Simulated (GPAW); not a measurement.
Runs of GPAW 26.7.0 on TaRu. It takes space group P4/mmm (No. 123, tetragonal). Conventional cell: a = 3.053 Å, b = 3.053 Å, c = 3.389 Å, α = 90.00°, β = 90.00°, γ = 90.00°. Ta (site symmetry 4/mmm) has 8 Ru at 2.74 Å and 4 Ta at 3.05 Å as nearest neighbours. Around Ru (site symmetry 4/mmm) lie 8 Ta at 2.74 Å and 4 Ru at 3.05 Å. 

```tsv
level	potentials or basis	older calculator (legacy_gpaw)	gap on the mesh (eV)	pressure (GPa)
vdW-DF2	GPAW PAW data sets (gpaw-data 1.2.1), pw	-	none	-
optB88-vdW	GPAW PAW data sets (gpaw-data 1.2.1), pw	yes	none	-
LDA	the program's PAW data sets (release 1.2.1) made for this functional, pw	-	none	(a)
PBEsol	PAW data sets generated in the run's folder for this functional, pw	-	none	-5.0
r2SCAN	GPAW PAW data sets (gpaw-data 1.2.1), pw	-	none	0.4
SCAN	GPAW PAW data sets (gpaw-data 1.2.1), pw	-	none	-4.8
PBE	GPAW PAW data sets (gpaw-data 1.2.1), pw	-	none	3.3
AM05	PAW data sets generated in the run's folder for this functional, pw	-	none	(b)
```

Alike in all rows: task single point; no spin polarisation; cell as given; k mesh 9 × 9 × 8; cutoff (eV) 600; smearing fermi-dirac 0.05 eV.

Q: Estimate the missing entries.

A: (a) -10.9; (b) -6.1.

Caveats: the PAW data sets were made with another functional, which shifts forces and pressure a little (some runs).

A k mesh can miss the band edges, and the runs leave out spin-orbit coupling on Ru, Ta.

A gap of «none» marks a metal or a gap under the smearing width.

Run times: 8 timed runs behind this (inputs of 2 atoms) took 20 to 69 s of wall time each (median 24 s), on one thread of Intel Xeon 6975P-C (Granite Rapids). Among them: optB88-vdW single point, 20 s; vdW-DF2 single point, 22 s; PBEsol single point, 24 s; LDA single point, 25 s; r2SCAN single point, 61 s; SCAN single point, 69 s. The times give a sense of scale, and aren't a controlled comparison. The hosts were shared, so the times are rough.
